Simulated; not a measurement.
Li₂CaGeO₄: settings compared

The input file (plane waves):

```yaml
crystal:
  lattice:
    - [-2.599191, 2.599191, 3.334306]
    - [2.599191, -2.599191, 3.334306]
    - [2.599191, 2.599191, -3.334306]
  atoms:
    - { symbol: O, position: [0.348, 0.348, 0.398] }
    - { symbol: O, position: [0.652, 0.05, 0.0] }
    - { symbol: O, position: [0.95, 0.95, 0.602] }
    - { symbol: O, position: [0.05, 0.652, 0.0] }
    - { symbol: Ca, position: [0.5, 0.5, 0.0] }
    - { symbol: Ge, position: [0.0, 0.0, 0.0] }
    - { symbol: Li, position: [0.75, 0.25, 0.5] }
    - { symbol: Li, position: [0.25, 0.75, 0.5] }
  symmetry: { tolerance: 0.0003 }
kpoints:
  mp_grid: { grid: [5, 5, 5], shift: [0, 0, 0] }
magnetization:
  spin_polarized: false
scf:
  occupations: { method: fermi_dirac }
hamiltonian:
  pseudopotentials: { kind: paw }
  xc: r2scan
basis:
  ecutwfc: 500
output:
  forces: true
  stress: true
  eigenvalues: true
  write_density: true
  write_potential: true
  elf: true
  volumetric_format: npy
```

Launch command:

```bash
dft run input.yaml --threads 1 --pin off --max-ram 2560MiB --backend cpu --events-out ev --progress --plain --runs-dir out
```

Origin of the cell: a database entry, scaled a little.

The smearing width isn't typed, so it takes its default of 0.1 eV.

Output of this run (shortened):

```
Pseudopotentials: kind: paw
Pseudopotential: O, paw, valence charge 6, recommended cutoff 500 eV (meta_gga), O.paw
Pseudopotential: Ca, paw, valence charge 10, recommended cutoff 500 eV (meta_gga), Ca.paw
Pseudopotential: Ge, paw, valence charge 14, recommended cutoff 500 eV (meta_gga), Ge.paw
Pseudopotential: Li, paw, valence charge 3, recommended cutoff 500 eV (meta_gga), Li.paw
Functional definition: r2SCAN
  exchange = r2scan_x(k0 = k0, k1 = k1, a1 = a1)
  correlation = r2scan_c
Crystal: 8 atoms, lattice volume = 90.104 Å³
Basis set: ecut = 500 eV, 2261 PW (Γ), exchange–correlation on 160×160×160 points (64 copies of the dense FFT grid, shifted against one another)
Bands: 35, of which v1, the nominal top of the filled ones, is band 27 counted from 1 (26 counted from 0)
[… 14 lines left out …]
Initial density: superposition of atomic densities (neutral atoms: chi_scale 0, normalization atom), corrected by the library's trained network
Functional: x = r2scan, c = r2scan; τ floored in thin density (d = 2e-4 eV/Å³)
SCF iter   1: F=—  HF=-8818.159037 eV  Δρ=7.91e-3  dr2=4.57e-2  dr2_τ=2.68e-1  defer=2
SCF iter   2: F=—  HF=-8818.333562 eV  Δρ=4.53e-3  dr2=1.31e-2  dr2_τ=7.91e-4  defer=45
SCF iter   3: F=—  HF=-8818.331970 eV  Δρ=1.46e-3  dr2=7.31e-4  dr2_τ=1.32e-4  defer=45
SCF iter   4: F=—  HF=-8818.331878 eV  Δρ=4.39e-4  dr2=2.11e-4  dr2_τ=2.83e-5  defer=45
SCF iter   5: F=—  HF=-8818.331826 eV  Δρ=1.24e-4  dr2=1.02e-5  dr2_τ=1.34e-6  defer=45
SCF iter   6: F=—  HF=-8818.331831 eV  Δρ=2.58e-5  dr2=4.74e-7  dr2_τ=5.02e-8  defer=45
SCF iter   7: F=-8818.331831 eV  HF=-8818.331831 eV  Δρ=8.74e-6  dr2=6.75e-8  dr2_τ=5.23e-9
SCF 1 converged in 7 iterations: F = -8818.331831 eV  dr2 = 6.75e-8
SCF converged after 7 iterations
Free energy (F): -8818.331831 eV
Harris-Foulkes:  -8818.331831 eV  (|F-HF|=4.44e-8)
Internal energy: -8818.331831 eV  (E = F + TS)
E sigma→0 (E₀):  -8818.331831 eV
Fermi energy:    7.583099 eV
--- Per-component energies (eV) ---
  E_band       = -515.201761
  E_kinetic    = 1142.362159
  E_local      = -4921.156778  (includes V_loc(G=0)·N_el)
  E_nonlocal   = 613.263314
  E_hartree    = 1950.595385
  E_xc         = -523.470910
  E_vxc        = -719.969706  (∫ρ·V_xc dr)
  E_paw        = -3587.592587  (= ΣΔE_a)
  E_vpaw       = -576.421888  (= ΣTr[D̂ρ^β])
  E_aug_tail   = 0.003963  (compensation charges beyond the density's cutoff)
  E_vtau       = 45.517956  (kinetic-family band-sum trace: ∫τ·v_τ [+ j·A + Jᵃ·Aᵃ] dr)
  E_ewald      = -3490.902183
  E_core_change = -1.434195  (= ΣΔE_core)
  E_smearing   = -0.000000  (= −TS)
  Σ components = -8818.331831   (vs F -8818.331831, Δ=0.00e0)
--- Forces (eV/Å), atoms counted from 1 ---
  atom   1  O      0.066160     0.066160    -0.025810
  atom   2  O      0.066160    -0.066160     0.025810
  atom   3  O     -0.066160    -0.066160    -0.025810
  atom   4  O     -0.066160     0.066160     0.025810
  atom   5  Ca     0.000000     0.000000    -0.000000
  atom   6  Ge    -0.000000     0.000000     0.000000
  atom   7  Li    -0.000000     0.000000     0.000000
  atom   8  Li     0.000000    -0.000000     0.000000
  max |Σ_I F_I| component: 1.30e-17 eV/Å
--- Stress (GPa, compression-positive) ---
       -4.020106       0.000000       0.000000
        0.000000      -4.020106      -0.000000
        0.000000      -0.000000      -3.146596
  P = ⅓ Tr σ = -3.7289 GPa (-37.289 kbar)
```

The same input was run again with these changes:

1. `basis.ecutrho_ratio` default → 12
2. `scf.lower_state_search` default → "off"
3. `hamiltonian.dispersion` default → d4
4. `scf.NELM` default → 60; `scf.max_iter` default → 80

```
 run            end  SCF iterations  P (GPa)  max force component (eV/Å)  moment (μB)  ΔE(σ→0) (meV/atom)
base      converged               7    -3.73                       0.066            –                   0
   1      converged               7    -3.73                       0.066            –                0.00
   2      converged               7    -3.73                       0.066            –                0.00
   3      converged               7    -4.52                       0.069            –                   –
   4  input refused               0        –                           –            –                   –
```

Energies are compared only where functional, datasets, charge and starting cell are the same.

The base run took 17 s on 1 thread of Arm Neoverse V2, with other jobs on the host, peak memory 0.59 GiB, from the program's own first density.
